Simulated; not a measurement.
## ZnO: In on a Zn site

Computed with a plane-wave PAW code (scalar-relativistic, PAW set soft_2): PBEsol, collinear spin where a state has unpaired electrons to hold, 420 eV cutoff, k-mesh 2×2×2 shifted by half a step.

The relaxed host crystal (Kohn–Sham gap 0.70 eV over the whole zone):

```
Zn O
1.0
     3.23052    0.00000    0.00000
    -1.61526    2.79771    0.00000
     0.00000    0.00000    5.21394
Zn O
2 2
Direct
  0.66667 0.33333 0.50064
  0.33333 0.66667 0.00064
  0.66667 0.33333 0.87967
  0.33333 0.66667 0.37967
```

Supercell of 36 atoms, rows of the matrix [[1,-1,-1],[-2,-1,-1],[1,2,-1]] times the cell vectors; In on a Zn site at (0.667, 0.333, 0.501) in fractions of the cell above. Atoms are relaxed at the host's cell; charged cells sit in a uniform background.

The defect was relaxed in the charges +1, 0. Distances from the In atom (Å), by shell of the perfect crystal:

| shell | perfect crystal | state A | state B |
| --- | --- | --- | --- |
| 4 O | 1.97 | 2.06 | 2.08 |
| 12 Zn | 3.22 (3.21 to 3.23) | 3.28 (3.26 to 3.28) | 3.27 |
| 1 O | 3.24 | 3.18 | 3.21 |

| state | moment of the cell (μB) | moment on In (μB) | gap of the cell on the mesh (eV) | carriers |
| --- | --- | --- | --- | --- |
| A | 0.00 | 0.00 | 1.82 | none in the bands |
| B | 0.50 | 0.01 | 0.00 | in a band of the host or near its edge |

On this mesh the host's own supercell has a gap of 1.98 eV.

Task: Which state has which charge?

Result: A has charge +1; B has charge 0.

At charge 0 a carrier lies in a band of the host or at its edge (levels aligned by the semicore states), so it isn't shown to be bound to the defect (semilocal functionals spread carriers too far and can miss a bound one), and no level is taken from that state.

No formation energy is given, since the neutral cell holds a carrier in a band.

Caveats: semilocal functionals make gaps too small, which shifts levels too; small supercell, so energies and levels can be off by tenths of an eV; the atoms kept the symmetry of the start, so a distorted state could lie lower.

Run times: 6 of the runs behind this took 1.5 to 52 s of wall time each (median 11 s), on 8 threads of Arm Neoverse V1. Among them: PBEsol cell relaxation (4 atoms), 3.7 s; PBEsol single point (36 atoms), 4.7 s; PBEsol phonon run, 24 s; PBEsol relaxation (2 runs, 36 atoms), 17 to 52 s each. Launch command: `dft run input.yaml --threads 8 --pin off --max-ram 16384MiB --backend cpu --events-out ev --progress --plain --runs-dir out`. Each time covers all that its run computed. The machines were shared with other jobs. The program was a development build.
